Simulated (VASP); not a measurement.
Runs of VASP 6.6.1 on MnSe. It takes space group Fm-3m (No. 225, cubic). The conventional cell has a = 5.440 Å, b = 5.440 Å, c = 5.440 Å, α = 90.00°, β = 90.00°, γ = 90.00°. Mn (site symmetry m-3m) has 6 Se at 2.72 Å as nearest neighbours. Se (site symmetry m-3m) is surrounded by 6 Mn at 2.72 Å. 

```csv
fixed moment (μB),pressure (GPa),moment (μB)
5.0,1.7,5.00
1.0,(a),1.00
-,-1.4,4.72
7.0,(b),7.00
```

Alike in all rows: task single point; level PBE; potentials or basis VASP PAW PBE potentials, release 64 (Mn_pv, Se); spin collinear, typed start; cell as given; k mesh 7 × 7 × 7; cutoff (eV) 520; smearing fermi-dirac 0.02 eV.

Problem. Fill in the values left out.

Solution. (a) -12.3; (b) 24.3.

Caveats: a cell with one magnetic atom can't hold antiferromagnetic order, which such compounds often take; the total moment is fixed, so each spin has its own Fermi level (some runs).

Run times: 4 timed runs behind this (PBE single point; inputs of 2 atoms) took 29 to 39 s of wall time each, on one MPI rank of Intel Xeon Platinum 8488C (Sapphire Rapids). Launch command: `mpirun -np 1 vasp_std > vasp.out`. The hosts were shared, so the times are rough.
